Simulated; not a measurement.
# Ba3Sr3Sb2N2: a single-point run

Aim: the field gradients at the nuclei of Ba3Sr3Sb2N2, from a sound single-point run.

Program: an electronic-structure code. Level of theory: DFT, PBE, plane-wave PAW, default files, scalar-relativistic. These are calculated values, not measurements.

### 1 The system as given

It takes space group P6_3/mmc (No. 194, hexagonal). The conventional cell has a = 7.547 Å, b = 7.547 Å, c = 12.717 Å, α = 90.00°, β = 90.00°, γ = 120.00°. Ba (site symmetry mm2) is surrounded by 2 N at 2.73 Å. Sr (site symmetry 2/m) is surrounded by 2 N at 2.61 Å. Sb (site symmetry -3m) is surrounded by 6 Sr at 3.77 Å and 6 Ba at 3.90 Å. Sb (site symmetry -6m2) is surrounded by 6 Ba at 3.77 Å and 6 Sr at 3.85 Å. Around N (site symmetry 3m) lie 3 Sr at 2.61 Å and 3 Ba at 2.73 Å.

As a file:

```cif
data_structure
_symmetry_space_group_name_H-M 'P6_3/mmc'
_symmetry_Int_Tables_number 194
_cell_length_a 7.5468
_cell_length_b 7.5468
_cell_length_c 12.7165
_cell_angle_alpha 90.000
_cell_angle_beta 90.000
_cell_angle_gamma 120.000
_cell_volume 627.22
loop_
_atom_site_label
_atom_site_type_symbol
_atom_site_symmetry_multiplicity
_atom_site_Wyckoff_symbol
_atom_site_fract_x
_atom_site_fract_y
_atom_site_fract_z
_atom_site_occupancy
Ba1 Ba 6 h 0.17268 0.34537 0.25000 1
Sr1 Sr 6 g 0.50000 0.00000 0.00000 1
Sb1 Sb 2 a 0.00000 0.00000 0.00000 1
Sb2 Sb 2 d 0.33333 0.66667 0.75000 1
N1 N 4 f 0.33333 0.66667 0.11273 1
```

### 2 Running it

Input file input.yaml:

```yaml
crystal:
  lattice:
    - [7.5467520225, 0.0, 0.0]
    - [-3.7733760112, 6.5356789675, 0.0]
    - [0.0, 0.0, 12.716549]
  atoms:
    - { symbol: Ba, position: [0.172684, 0.345368, 0.25] }
    - { symbol: Ba, position: [0.827316, 0.654632, 0.75] }
    - { symbol: Ba, position: [0.654632, 0.827316, 0.25] }
    - { symbol: Ba, position: [0.345368, 0.172684, 0.75] }
    - { symbol: Ba, position: [0.172684, 0.827316, 0.25] }
    - { symbol: Ba, position: [0.827316, 0.172684, 0.75] }
    - { symbol: Sr, position: [0.5, 0.0, 0.0] }
    - { symbol: Sr, position: [0.0, 0.5, 0.0] }
    - { symbol: Sr, position: [0.5, 0.0, 0.5] }
    - { symbol: Sr, position: [0.5, 0.5, 0.0] }
    - { symbol: Sr, position: [0.0, 0.5, 0.5] }
    - { symbol: Sr, position: [0.5, 0.5, 0.5] }
    - { symbol: Sb, position: [0.0, 0.0, 0.0] }
    - { symbol: Sb, position: [0.0, 0.0, 0.5] }
    - { symbol: Sb, position: [0.3333333333, 0.6666666667, 0.75] }
    - { symbol: Sb, position: [0.6666666667, 0.3333333333, 0.25] }
    - { symbol: "N", position: [0.3333333333, 0.6666666667, 0.112727] }
    - { symbol: "N", position: [0.6666666667, 0.3333333333, 0.887273] }
    - { symbol: "N", position: [0.6666666667, 0.3333333333, 0.612727] }
    - { symbol: "N", position: [0.3333333333, 0.6666666667, 0.387273] }
kpoints:
  mp_grid: { grid: [5, 5, 3] }
scf:
  occupations: { method: fermi_dirac, width: 0.02 }
  max_iter: 80
hamiltonian:
  xc: pbe
  pseudopotentials: { kind: paw }
output:
  forces: true
  stress: true
  populations: true
  efg:
    quadrupole_moments_barn: { Ba: 0.236, Sr: 0.305, Sb: -0.543, "N": 0.02044 }
    contact_densities: true
basis:
  ecutwfc: "20 eV"
```

On the command line:

```bash
dft run input.yaml --threads 1 --pin off --max-ram 2560MiB --backend cpu --events-out ev --progress --plain --runs-dir out
```

**Question.** How will this run end, and is anything wrong with its input?

The program finished normally, with warnings (cutoff below recommended, gradients without spin orbit). It gives a pressure of -705 GPa and a largest force of 27.6 eV/Å, which is large.

The suspect setting: basis.ecutwfc is 20 eV. The cutoff lies far under what these potentials need. The potentials' recommended cutoff is 420 eV.

To check: delete basis.ecutwfc (the default then holds).

Of two timed runs behind this (inputs of 20 atoms), the shorter needed 7.9 s of wall time and the longer 94 s, on one thread of Arm Neoverse V1. The hosts were shared, and the program was a development build.
